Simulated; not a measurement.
# TePd (P6_3/mmc): a series of runs

The runs below take TePd through single point, with PBE.

Everything below comes from runs of the program. Logs are shortened: lines on timing, memory, paths and dates and some standing lists are left out, and cuts for length are marked.

### Step 1. The structure

Symmetry: P6_3/mmc, No. 194, hexagonal system. The conventional cell has a = 4.152 Å, b = 4.152 Å, c = 5.672 Å, α = 90.00°, β = 90.00°, γ = 120.00°. Te (site symmetry -6m2) is surrounded by 6 Pd at 2.79 Å. Pd (site symmetry -3m) has 6 Te at 2.79 Å and 2 Pd at 2.84 Å as nearest neighbours.

### Step 2. Single point, PBE

The input, input.yaml:

```yaml
crystal:
  lattice:
    - [4.1521, 0.0, 0.0]
    - [-2.07605, 3.5958240791, 0.0]
    - [0.0, 0.0, 5.6719]
  atoms:
    - { symbol: Te, position: [0.6666666667, 0.3333333333, 0.75] }
    - { symbol: Te, position: [0.3333333333, 0.6666666667, 0.25] }
    - { symbol: Pd, position: [0.0, 0.0, 0.5] }
    - { symbol: Pd, position: [0.0, 0.0, 0.0] }
hamiltonian:
  xc: pbe
  pseudopotentials: { kind: paw }
kpoints:
  mp_grid: { grid: [7, 7, 5] }
scf:
  occupations: { method: gaussian, width: 0.024 }
output:
  forces: true
  stress: true
  eigenvalues: true
```

Potentials or basis: built-in PAW.

Started as:

```
dft run input.yaml --threads 2 --pin off --max-ram 5632MiB --backend cpu --events-out ev --progress --plain --runs-dir out
```

Output:

```text
Warning: RAYON_NUM_THREADS=2 ignored (pool sized by the plan → 2); use --threads N
Engine: dft, x86_64-unknown-linux-gnu
Pseudopotentials: kind: paw
Pseudopotential: Te, paw, valence charge 16, recommended cutoff 420 eV (normal), Te.paw
Pseudopotential: Pd, paw, valence charge 18, recommended cutoff 420 eV (normal), Pd.paw
Functional definition: PBE
  parameter kappa = 0.804
  parameter beta = 0.06672455060314922
  exchange = pbe_x(kappa = kappa, mu = beta*pi^2/3)
  correlation = pbe_c(beta = beta)
Crystal: 4 atoms, lattice volume = 84.683 Å³
Basis set: ecut = 420 eV, 1645 PW (Γ), exchange–correlation on 60×60×80 points (8 copies of the dense FFT grid, shifted against one another)
Bands: 41, of which v1, the nominal top of the filled ones, is band 34 counted from 1 (33 counted from 0)
Symmetry: 24 space group operations
Space group: P63/mmc (ITA 194), of the structure as read, at distance tolerance 4.4e-5 Å
k-points: 24 of 245
Non-local potential: Te, projectors of the file, l = 0: 2, l = 1: 2, l = 2: 2, l = 3: 2
Non-local potential: Pd, projectors of the file, l = 0: 2, l = 1: 2, l = 2: 2, l = 3: 1
PAW form: soft (Blöchl's): semilocal exchange-correlation on the pseudo side does not see the compensation charge
PAW one-centre angular grid: Te, 590 points (default); XC on 64 Gauss nodes
PAW one-centre angular grid: Pd, 590 points (default); XC on 64 Gauss nodes
Initial density: superposition of atomic densities (neutral atoms: chi_scale 0, normalization atom), corrected by the library's trained network
Initial wavefunctions: pseudopotential atomic-orbital guess
Functional: x = pbe(κ = 0.804, μ = 0.2195149727645171), c = pbe(β = 0.06672455060314922)
SCF iter   1: F=—  HF=-27906.968667 eV  |F-HF|=—  |Δ(HF+E_count)|=         —  Δρ=2.56e-3  dr2=5.29e-3  ethr=1.77e-3  ⟨swp⟩=6.9  Hψ=4028  notcnv=0  defer=1
preconditioner: auto → LDOS  [insulator: Δε(μ)=0.161 eV  Ē_g=8.703 eV  σ=0.024 eV  W_gap=0.83  n_scr=22 (ndim 8)  ℏωp=22.8 eV  f_vac=0.021  D(μ)=4.00/eV (n_scr^D=34)  ε∞_Penn≈7.9  β→1.0]
SCF iter   2: F=—  HF=-27906.969306 eV  |F-HF|=—  |Δ(HF+E_count)|=   6.39e-4  Δρ=6.53e-4  dr2=3.54e-4  ethr=7.79e-6  ⟨swp⟩=2.0  Hψ=1690  notcnv=0  defer=50
SCF iter   3: F=—  HF=-27906.969286 eV  |F-HF|=—  |Δ(HF+E_count)|=   2.03e-5  Δρ=5.11e-4  dr2=2.27e-4  ethr=5.21e-7  ⟨swp⟩=2.0  Hψ=1746  notcnv=0  defer=26
automatic band count: iteration 3 solves 40 bands in place of 41: the levels show a gap, and the empty bands left out lie too high to hold charge; the band table lists the bands solved (type scf.n_extra_bands for more)
SCF iter   4: F=—  HF=-27906.969234 eV  |F-HF|=—  |Δ(HF+E_count)|=   5.12e-5  Δρ=9.11e-5  dr2=6.86e-6  ethr=3.34e-7  ⟨swp⟩=2.2  Hψ=1415  notcnv=0  defer=26
SCF iter   5: F=—  HF=-27906.969235 eV  |F-HF|=—  |Δ(HF+E_count)|=   9.16e-7  Δρ=2.55e-5  dr2=4.30e-7  ethr=1.01e-8  ⟨swp⟩=3.0  Hψ=1814  notcnv=0  defer=26
SCF iter   6: F=-27906.969235 eV  HF=-27906.969235 eV  |F-HF|=8.95e-10  |Δ(HF+E_count)|=   5.89e-8  Δρ=4.91e-6  dr2=2.22e-8  ethr=1.47e-10  ⟨swp⟩=7.9  Hψ=3870  notcnv=0
SCF 1 converged in 6 iterations: F = -27906.969235 eV  dr2 = 2.22e-8
SCF converged after 6 iterations
Free energy (F): -27906.969235 eV
Harris-Foulkes:  -27906.969235 eV  (|F-HF|=8.95e-10)
Internal energy: -27906.968068 eV  (E = F + TS)
E sigma→0 (E₀):  -27906.968652 eV
Entropy (-TS):   -0.001167 eV (-0.292 meV/atom)
Fermi energy:    15.079986 eV
--- Per-component energies (eV) ---
  E_band       = -818.930920
  E_kinetic    = 1393.885754
  E_local      = -6527.774789  (includes V_loc(G=0)·N_el)
  E_nonlocal   = -184.668941
  E_hartree    = 3277.797603
  E_xc         = -587.792042
  E_vxc        = -634.150477  (∫ρ·V_xc dr)
  E_paw        = -16827.289513  (= ΣΔE_a)
  E_vpaw       = -1421.813395  (= ΣTr[D̂ρ^β])
  E_aug_tail   = 0.000066  (compensation charges beyond the density's cutoff)
  E_ewald      = -8451.126206
  E_smearing   = -0.001167  (= −TS)
  E_closure    = -0.000000  (closes the sum)
  Σ components = -27906.969235   (vs F -27906.969235, Δ=0.00e0)
--- Forces (eV/Å), atoms counted from 1 ---
  atom   1  Te    -0.00000000    -0.00000000     0.00000000
  atom   2  Te     0.00000000     0.00000000    -0.00000000
  atom   3  Pd     0.00000000    -0.00000000     0.00000000
  atom   4  Pd     0.00000000    -0.00000000    -0.00000000
  max |Σ_I F_I| component: 1.73e-18 eV/Å
--- Stress (GPa, compression-positive) ---
        4.765325       0.000000      -0.000000
        0.000000       4.765325      -0.000000
       -0.000000      -0.000000       4.452524
  P = ⅓ Tr σ = 4.6611 GPa (46.611 kbar)
--- Band table (eV; the first three rows and the last of 24) ---
  k-point 0: bands = ["-69.6949", "-69.6825", "-35.5127", "-35.4646", "-35.4646", "-35.4490", "-35.4490", "-35.3513", "-22.5971", "-22.5971", "-22.5951", "-22.5951", "-22.5892", "-22.5892", "-22.5784", "-22.5781", "-22.5777", "-22.5777", "1.4942", "3.8723", "8.4587", "9.5280", "9.5280", "10.4726", "11.2860", "11.2860", "11.7443", "11.7443", "12.7807", "12.7807", "13.8838", "13.8838", "14.6795", "15.4696", "16.7553", "16.7553", "17.3542", "18.3468", "20.2096", "20.2096"]
  k-point 1: bands = ["-69.6937", "-69.6837", "-35.4974", "-35.4632", "-35.4632", "-35.4505", "-35.4505", "-35.3668", "-22.5970", "-22.5970", "-22.5955", "-22.5955", "-22.5878", "-22.5878", "-22.5787", "-22.5787", "-22.5784", "-22.5781", "1.6484", "3.5019", "9.0130", "9.6673", "9.6673", "10.6382", "11.3873", "11.3873", "11.3881", "11.3881", "12.4779", "12.4779", "14.1679", "14.4739", "14.4739", "14.5824", "16.6174", "16.6174", "17.8705", "19.0840", "20.2928", "20.2928"]
  k-point 2: bands = ["-69.6906", "-69.6868", "-35.4593", "-35.4593", "-35.4572", "-35.4544", "-35.4544", "-35.4074", "-22.5967", "-22.5967", "-22.5962", "-22.5962", "-22.5848", "-22.5848", "-22.5813", "-22.5813", "-22.5783", "-22.5782", "2.0941", "2.7685", "10.0720", "10.0720", "10.1813", "10.6930", "10.6930", "10.8690", "11.6679", "11.6679", "12.0601", "12.0601", "13.3246", "13.3358", "15.4066", "15.4066", "16.1720", "16.1720", "18.9448", "19.7527", "20.6068", "20.6068"]
  k-point 23: bands = ["-69.6905", "-69.6867", "-35.4608", "-35.4603", "-35.4571", "-35.4559", "-35.4555", "-35.4073", "-22.5957", "-22.5953", "-22.5948", "-22.5941", "-22.5860", "-22.5853", "-22.5848", "-22.5816", "-22.5753", "-22.5753", "3.1706", "3.2608", "9.0373", "9.1927", "9.7285", "10.2617", "10.6260", "10.9113", "11.6689", "11.9874", "12.0476", "12.2740", "12.5008", "12.6498", "13.0168", "13.3177", "16.3445", "16.9497", "19.9250", "20.0434", "20.8620", "21.2073"]
```

Wall time 1.1 s (2 threads of Intel Xeon 6975P-C (Granite Rapids), shared host); peak memory 0.42 GiB.

Results:

* Free energy: -27906.9692 eV
* Pressure: 4.7 GPa
* Band gap on the k mesh: none (metal or under the smearing width)

Levels at points of the mesh, in eV from the Fermi level:
| k point | band 30 | band 31 | band 32 | band 33 | band 34 | band 35 | band 36 | band 37 | band 38 | band 39 |
| --- | --- | --- | --- | --- | --- | --- | --- | --- | --- | --- |
| (0.00, 0.00, 0.00) | -2.30 | -1.20 | -1.20 | -0.40 | 0.39 | 1.68 | 1.68 | 2.27 | 3.27 | 5.13 |

### Step 3. Single point, PBE

Changes to input.yaml since step 2:

```diff
@@ -16,3 +16,3 @@
 scf:
-  occupations: { method: gaussian, width: 0.024 }
+  occupations: { method: gaussian, width: 0.025 }
 output:
@@ -21 +21,5 @@
   eigenvalues: true
+  write_density: true
+  write_potential: true
+  elf: true
+  volumetric_format: npy
```

Potentials or basis: built-in PAW.

Started as:

```
dft run input.yaml --threads 2 --pin off --max-ram 5632MiB --backend cpu --events-out ev --progress --plain --runs-dir out
```

Run time: 1.4 s. Hardware: 2 threads of Intel Xeon 6975P-C (Granite Rapids), shared host; peak memory 0.43 GiB.

It converged, with:

```yaml
Free_energy: -27906.9693 eV
Pressure: 4.7 GPa
Band_gap_on_the_k_mesh: none (metal or under the smearing width)
```

Stress tensor (GPa, compression positive):
```
4.77 0.00 0.00
0.00 4.77 0.00
0.00 0.00 4.45
```

Levels at points of the mesh, in eV from the Fermi level:
```csv
k point,band 31,band 32,band 33,band 34,band 35,band 36,band 37,band 38
"(0.00, 0.00, 0.00)",-1.20,-1.20,-0.40,0.39,1.68,1.68,2.28,3.27
```

### Step 4. Single point, PBE

Changes to input.yaml since step 3:

```diff
@@ -16,3 +16,3 @@
 scf:
-  occupations: { method: gaussian, width: 0.025 }
+  occupations: { method: gaussian, width: 0.026 }
 output:
@@ -21,5 +21 @@
   eigenvalues: true
-  write_density: true
-  write_potential: true
-  elf: true
-  volumetric_format: npy
```

Started as:

```
dft run input.yaml --threads 2 --pin off --max-ram 5632MiB --backend cpu --events-out ev --progress --plain --runs-dir out
```

It took 1.1 s on 2 threads of Intel Xeon 6975P-C (Granite Rapids), shared host; peak memory 0.42 GiB.

It converged, with:

| Quantity | Value |
| --- | --- |
| Free energy | -27906.9693 eV |
| Pressure | 4.7 GPa |
| Band gap on the k mesh | none (metal or under the smearing width) |

Stress tensor (GPa, compression positive):
```
4.77 0.00 0.00
0.00 4.77 0.00
0.00 0.00 4.45
```

Levels at points of the mesh, in eV from the Fermi level:
| k point | band 32 | band 33 | band 34 | band 35 | band 36 | band 37 |
| --- | --- | --- | --- | --- | --- | --- |
| (0.00, 0.00, 0.00) | -1.19 | -0.40 | 0.39 | 1.68 | 1.68 | 2.28 |

### Step 5. Single point, PBE

Changes to input.yaml since step 4:

```diff
@@ -16,3 +16,3 @@
 scf:
-  occupations: { method: gaussian, width: 0.026 }
+  occupations: { method: gaussian, width: 0.027 }
 output:
@@ -21 +21,5 @@
   eigenvalues: true
+  write_density: true
+  write_potential: true
+  elf: true
+  volumetric_format: npy
```

Potentials or basis: built-in PAW.

Started as:

```
dft run input.yaml --threads 2 --pin off --max-ram 5632MiB --backend cpu --events-out ev --progress --plain --runs-dir out
```

Output:

```text
Warning: RAYON_NUM_THREADS=2 ignored (pool sized by the plan → 2); use --threads N
[... 9 set-up lines as earlier in the session ...]
Crystal: 4 atoms, lattice volume = 84.683 Å³
Basis set: ecut = 420 eV, 1645 PW (Γ), exchange–correlation on 60×60×80 points (8 copies of the dense FFT grid, shifted against one another)
Bands: 41, of which v1, the nominal top of the filled ones, is band 34 counted from 1 (33 counted from 0)
[... 2 set-up lines as earlier in the session ...]
k-points: 24 of 245
[... 8 set-up lines as earlier in the session ...]
SCF iter   1: F=—  HF=-27906.968811 eV  |F-HF|=—  |Δ(HF+E_count)|=         —  Δρ=2.56e-3  dr2=5.29e-3  ethr=1.77e-3  ⟨swp⟩=6.7  Hψ=4002  notcnv=0  defer=1
preconditioner: auto → LDOS  [insulator: Δε(μ)=0.161 eV  Ē_g=8.703 eV  σ=0.027 eV  W_gap=0.84  n_scr=22 (ndim 8)  ℏωp=22.8 eV  f_vac=0.021  D(μ)=3.59/eV (n_scr^D=22)  ε∞_Penn≈7.9  β→1.0]
SCF iter   2: F=—  HF=-27906.969439 eV  |F-HF|=—  |Δ(HF+E_count)|=   6.28e-4  Δρ=6.56e-4  dr2=2.84e-4  ethr=7.78e-6  ⟨swp⟩=2.0  Hψ=1700  notcnv=0  defer=49
SCF iter   3: F=—  HF=-27906.969426 eV  |F-HF|=—  |Δ(HF+E_count)|=   1.33e-5  Δρ=5.01e-4  dr2=2.02e-4  ethr=4.17e-7  ⟨swp⟩=2.0  Hψ=1748  notcnv=0  defer=49
SCF iter   4: F=—  HF=-27906.969378 eV  |F-HF|=—  |Δ(HF+E_count)|=   4.78e-5  Δρ=7.97e-5  dr2=4.56e-6  ethr=2.96e-7  ⟨swp⟩=2.8  Hψ=1672  notcnv=0  defer=49
SCF iter   5: F=—  HF=-27906.969382 eV  |F-HF|=—  |Δ(HF+E_count)|=   3.33e-6  Δρ=2.02e-5  dr2=2.43e-7  ethr=6.71e-9  ⟨swp⟩=2.9  Hψ=1760  notcnv=0  defer=49
SCF iter   6: F=-27906.969382 eV  HF=-27906.969382 eV  |F-HF|=7.20e-10  |Δ(HF+E_count)|=   5.78e-8  Δρ=3.46e-6  dr2=1.03e-8  ethr=1.47e-10  ⟨swp⟩=13.6  Hψ=6955  notcnv=0
SCF 1 converged in 6 iterations: F = -27906.969382 eV  dr2 = 1.03e-8
SCF converged after 6 iterations
Free energy (F): -27906.969382 eV
Harris-Foulkes:  -27906.969382 eV  (|F-HF|=7.20e-10)
Internal energy: -27906.968061 eV  (E = F + TS)
E sigma→0 (E₀):  -27906.968721 eV
Entropy (-TS):   -0.001321 eV (-0.330 meV/atom)
Fermi energy:    15.077405 eV
--- Per-component energies (eV) ---
  E_band       = -818.929210
  E_kinetic    = 1393.885828
  E_local      = -6527.774752  (includes V_loc(G=0)·N_el)
  E_nonlocal   = -184.668808
  E_hartree    = 3277.797216
  E_xc         = -587.792055
  E_vxc        = -634.150468  (∫ρ·V_xc dr)
  E_paw        = -16827.289349  (= ΣΔE_a)
  E_vpaw       = -1421.813003  (= ΣTr[D̂ρ^β])
  E_aug_tail   = 0.000066  (compensation charges beyond the density's cutoff)
  E_ewald      = -8451.126206
  E_smearing   = -0.001321  (= −TS)
  E_closure    = -0.000000  (closes the sum)
  Σ components = -27906.969382   (vs F -27906.969382, Δ=0.00e0)
--- Forces (eV/Å), atoms counted from 1 ---
  atom   1  Te    -0.00000000    -0.00000000     0.00000000
  atom   2  Te     0.00000000     0.00000000    -0.00000000
  atom   3  Pd     0.00000000    -0.00000000     0.00000000
  atom   4  Pd     0.00000000    -0.00000000    -0.00000000
  max |Σ_I F_I| component: 2.31e-18 eV/Å
--- Stress (GPa, compression-positive) ---
        4.765657       0.000000      -0.000000
        0.000000       4.765657      -0.000000
       -0.000000      -0.000000       4.453056
  P = ⅓ Tr σ = 4.6615 GPa (46.615 kbar)
--- Band table (eV; the first three rows and the last of 24) ---
  k-point 0: bands = ["-69.6948", "-69.6825", "-35.5127", "-35.4646", "-35.4646", "-35.4490", "-35.4490", "-35.3512", "-22.5970", "-22.5970", "-22.5951", "-22.5951", "-22.5891", "-22.5891", "-22.5784", "-22.5780", "-22.5776", "-22.5776", "1.4942", "3.8724", "8.4587", "9.5280", "9.5280", "10.4726", "11.2861", "11.2861", "11.7443", "11.7443", "12.7808", "12.7808", "13.8838", "13.8838", "14.6796", "15.4696", "16.7553", "16.7553", "17.3542", "18.3468", "20.2096", "20.2096", "23.1151"]
  k-point 1: bands = ["-69.6936", "-69.6837", "-35.4974", "-35.4631", "-35.4631", "-35.4505", "-35.4505", "-35.3668", "-22.5970", "-22.5970", "-22.5955", "-22.5955", "-22.5878", "-22.5878", "-22.5786", "-22.5786", "-22.5783", "-22.5780", "1.6484", "3.5019", "9.0130", "9.6673", "9.6673", "10.6382", "11.3873", "11.3873", "11.3881", "11.3881", "12.4780", "12.4780", "14.1679", "14.4739", "14.4739", "14.5825", "16.6174", "16.6174", "17.8705", "19.0840", "20.2928", "20.2928", "22.3208"]
  k-point 2: bands = ["-69.6906", "-69.6868", "-35.4592", "-35.4592", "-35.4572", "-35.4544", "-35.4544", "-35.4073", "-22.5967", "-22.5967", "-22.5962", "-22.5962", "-22.5847", "-22.5847", "-22.5813", "-22.5813", "-22.5782", "-22.5781", "2.0941", "2.7685", "10.0720", "10.0720", "10.1814", "10.6930", "10.6930", "10.8690", "11.6679", "11.6679", "12.0601", "12.0601", "13.3247", "13.3358", "15.4066", "15.4066", "16.1720", "16.1720", "18.9448", "19.7527", "20.6068", "20.6068", "21.2801"]
  k-point 23: bands = ["-69.6905", "-69.6867", "-35.4607", "-35.4603", "-35.4570", "-35.4558", "-35.4554", "-35.4073", "-22.5956", "-22.5953", "-22.5948", "-22.5941", "-22.5860", "-22.5853", "-22.5848", "-22.5816", "-22.5752", "-22.5752", "3.1706", "3.2608", "9.0373", "9.1927", "9.7285", "10.2617", "10.6260", "10.9114", "11.6689", "11.9874", "12.0477", "12.2740", "12.5008", "12.6498", "13.0168", "13.3178", "16.3445", "16.9497", "19.9250", "20.0434", "20.8620", "21.2073", "22.5730"]
```

rho_z.tsv:

```text
# z_ang	rho[e/angstrom^3]
# format = dft-planar-average/11
# lattice	4.152100000	0.000000000	0.000000000
# lattice	-2.076050000	3.595824079	0.000000000
# lattice	0.000000000	0.000000000	5.671900000
# sites	4
# site	52	2.076050000	1.198608026	4.253925000
# site	52	-0.000000000	2.397216053	1.417975000
# site	46	0.000000000	0.000000000	2.835950000
# site	46	0.000000000	0.000000000	0.000000000
0.000000	1.211687e0
0.141797	1.157705e0
0.283595	1.006045e0
0.425393	7.933237e-1
0.567190	5.849689e-1
0.708987	4.623827e-1
[... 32 lines left out ...]
5.388305	1.006045e0
5.530102	1.157705e0
```

Wall time 1.5 s (2 threads of Intel Xeon 6975P-C (Granite Rapids), shared host); peak memory 0.43 GiB.

Results:

```
Free energy            : -27906.9694 eV
Pressure               : 4.7 GPa
Band gap on the k mesh : none (metal or under the smearing width)
```

Stress tensor (GPa, compression positive):
```
4.77 0.00 0.00
0.00 4.77 0.00
0.00 0.00 4.45
```

Spin-orbit coupling is left out, which matters for the levels of Te.

### Step 6. Single point, PBE

Changes to input.yaml since step 5:

```diff
@@ -16,3 +16,3 @@
 scf:
-  occupations: { method: gaussian, width: 0.027 }
+  occupations: { method: gaussian, width: 0.028 }
 output:
@@ -21,5 +21 @@
   eigenvalues: true
-  write_density: true
-  write_potential: true
-  elf: true
-  volumetric_format: npy
```

Potentials or basis: built-in PAW.

Started as:

```
dft run input.yaml --threads 2 --pin off --max-ram 5632MiB --backend cpu --events-out ev --progress --plain --runs-dir out
```

It took 1.1 s on 2 threads of Intel Xeon 6975P-C (Granite Rapids), shared host; peak memory 0.42 GiB.

Results (log left out):

| Item | Value |
| --- | --- |
| Free energy | -27906.9694 eV |
| Pressure | 4.7 GPa |
| Band gap on the k mesh | none (metal or under the smearing width) |

Stress tensor (GPa, compression positive):
```
4.77 0.00 0.00
0.00 4.77 0.00
0.00 0.00 4.45
```

Levels at points of the mesh, in eV from the Fermi level:
| k point | band 30 | band 31 | band 32 | band 33 | band 34 | band 35 | band 36 | band 37 | band 38 | band 39 |
| --- | --- | --- | --- | --- | --- | --- | --- | --- | --- | --- |
| (0.00, 0.00, 0.00) | -2.30 | -1.19 | -1.19 | -0.40 | 0.39 | 1.68 | 1.68 | 2.28 | 3.27 | 5.13 |

### Step 7. Summary

| smearing | gap on the mesh (eV) | pressure (GPa) |
| --- | --- | --- |
| gaussian 0.024 eV | none | 4.7 |
| gaussian 0.025 eV | none | 4.7 |
| gaussian 0.026 eV | none | 4.7 |
| gaussian 0.027 eV | none | 4.7 |
| gaussian 0.028 eV | none | 4.7 |

Alike in all rows: task single point; level PBE; potentials or basis built-in PAW; no spin polarisation; cell as given; k mesh 7 × 7 × 5; cutoff (eV) 420.

Every run on the cell as given and a fine mesh finds a metal.

Total energies depend on the potentials used, so only differences within one code and one set of settings carry meaning.
